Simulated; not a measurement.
# EuPtGe₃

The computed numbers are results of PBE, scalar-relativistic (collinear spin) in a plane-wave PAW code at 420 eV, Γ-centred 10×10×10 mesh, 0.05 eV Gaussian smearing. The datasets are the program's generated set soft_2.

```yaml
crystal:
  lattice:
    - [-2.25673, 2.25673, 5.05649]
    - [2.25673, -2.25673, 5.05649]
    - [2.25673, 2.25673, -5.05649]
  atoms:
    - { symbol: Eu, position: [0.99825, 0.99825, 0.00000] }
    - { symbol: Ge, position: [0.40458, 0.40458, 0.00000] }
    - { symbol: Ge, position: [0.75751, 0.25751, 0.50000] }
    - { symbol: Ge, position: [0.25751, 0.75751, 0.50000] }
    - { symbol: Pt, position: [0.64792, 0.64792, 0.00000] }
```

The chain of runs began from a measured cell (COD), expanded in volume.

Magnetic state: ferromagnetic, site spin moments Eu 6.76 μB.

The run above is the reference. The same cell was run again with other input settings; several of them aren't fit for production, so the rows show the settings' effect and aren't properties of the material.

| keys changed | outcome | ΔE (meV/atom) | P (GPa) | gap on the mesh (eV) | cell moment (μB) | largest force component (eV/Å) | SCF iterations | rough core-seconds | new warnings |
| --- | --- | --- | --- | --- | --- | --- | --- | --- | --- |
| none (reference) | converged | 0.0 | 0.0 | metal | 6.83 | 0.006 | – | – | – |
| hamiltonian.dispersion: "d4" | converged | – | -3.0 | metal | 6.83 | 0.021 | 14 | 210 | – |
| basis.xc_grid: 2; hamiltonian.dispersion: "d3bj" | converged | – | -3.3 | metal | 6.83 | 0.011 | 14 | 250 | – |
| hamiltonian.hubbard: {"sites": [{"species": "Eu", "l": "f", "u_eff": 8.0}], "double_counting": "fll"} | converged | – | 1.4 | metal | 7.00 | 0.120 | 15 | 300 | filled band counts differ across k points |
| basis.ecutwfc: 420 → "29.4 Ry" | converged | 0.5 | 0.0 | metal | 6.83 | 0.006 | 14 | 210 | cutoff below recommended |
| scf.eigensolver.kind: "davidson" | converged | 0.0 | 0.0 | metal | 6.83 | 0.006 | 13 | 400 | – |

ΔE is the energy with the smearing extrapolated to zero. It is left out where the change alters the Hamiltonian or the spin treatment. The varied runs start from atomic densities (corrected by the program's trained start where that serves), with the default search for lower states unless a row changes it, while the reference went on from a saved state, so a magnet may end in another state whatever the setting.

Problem. What happens with these changes: basis.ecutwfc: 420 → "22.0 Ry"?

Solution. outcome converged, ΔE (meV/atom) 134.6, P (GPa) 0.2, gap on the mesh (eV) metal, cell moment (μB) 6.84, largest force component (eV/Å) 0.031, SCF iterations 13, rough core-seconds 160, new warnings cutoff below recommended.

The pair part of a dispersion correction pulls inward (a three-body part mostly pushes out), and in metals and ionic crystals with large ions it often overbinds.

1 further run (cut off, refused for memory, with changed atoms or starts, or in doubt) is left out.

Of the reference: Without a U the 4f levels of Eu lie too near the Fermi level, so their share of the states there, and what hangs on it, is overstated. For elements this heavy, spin–orbit coupling would shift levels and gaps; it isn't included here. The run wasn't fully tested for a lower electronic state. Site moments are of spin, integrated over atomic spheres.

Hardware for the timed runs behind this: 4 threads of Arm Neoverse V1. The hosts were shared with other jobs. The program was a development build.
